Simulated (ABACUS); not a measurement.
**Cs2O under changes of volume**

One of the cells (33.099 Å³/atom); the others are scaled copies at fixed shape and fractional positions:

```xyz
3
Lattice="2.1280 1.2286 6.3300 -2.1280 1.2286 6.3300 0.0000 -2.4572 6.3300" Properties=species:S:1:pos:R:3 pbc="T T T"
Cs    0.0000    0.0000   14.1286
Cs    0.0000    0.0000    4.8614
O     0.0000    0.0000    0.0000
```

* Program: ABACUS 3.10.1
* Functional: PBE
* Potentials or basis: PseudoDojo NC SR 0.4.1 PBE standard
* Cutoff: 1143 eV
* Density cutoff: 4572 eV
* Basis: plane waves
* k mesh: 7 × 7 × 7
* Occupations: fermi-dirac, width 0.05 eV
* Spin: no spin polarisation

| volume (Å³/atom) | energy over the lowest point (meV/atom) | pressure (GPa) | gap on the mesh (eV) | largest force (eV/Å) |
| --- | --- | --- | --- | --- |
| 31.113 | 24.92 | 2.6 | 1.39 | 0.271 |
| 31.775 | 15.42 | 2.0 | 1.31 | 0.179 |
| 32.437 | 8.44 | 1.4 | 1.24 | 0.093 |
| 33.099 | 3.70 | 0.9 | 1.17 | 0.013 |
| 33.761 | ? | ? | ? | ? |
| 34.423 | 0.00 | 0.0 | 1.05 | 0.133 |
| 35.085 | 0.63 | -0.3 | 0.99 | 0.195 |

Task: What does the run at 33.761 Å³/atom give?

Result: Energy over the lowest point 0.96 meV/atom; pressure 0.4 GPa; gap on the mesh 1.11 eV; largest force 0.061 eV/Å.

Worked out: A Birch-Murnaghan fit of order 3 (a polynomial in V^(-2/3)) to the other rows has its minimum at 34.48 Å³/atom with B0 = V·E''(V) = 19.8 GPa and B' = 5.0 at fixed shape and positions, which overstates the stiffness. It gives 0.96 meV/atom at 33.761 Å³/atom, against the run's 0.96, and -dE/dV = 0.4 GPa, against 0.4. A straight line through the other rows of the gap, of slope -3.3 eV per unit of ln V, gives 1.11 eV, against the run's 1.11.

Energies are extrapolated to zero smearing.

Caveats: spin-orbit coupling is left out, which moves the levels of the heavy elements; an odd mesh through Γ misses points on the zone boundary, where band edges often lie.

Time and hardware: 7 timed runs behind this (PBE equation of state; inputs of 3 atoms) took 2.5 to 3.9 min of wall time each (median 2.7 min), on 4 MPI ranks of Intel Xeon Platinum 8259CL (Skylake/Cascade Lake). Launch command: `OMP_NUM_THREADS=1 mpirun -np 4 abacus > log`. The hosts were shared, so the times are rough.
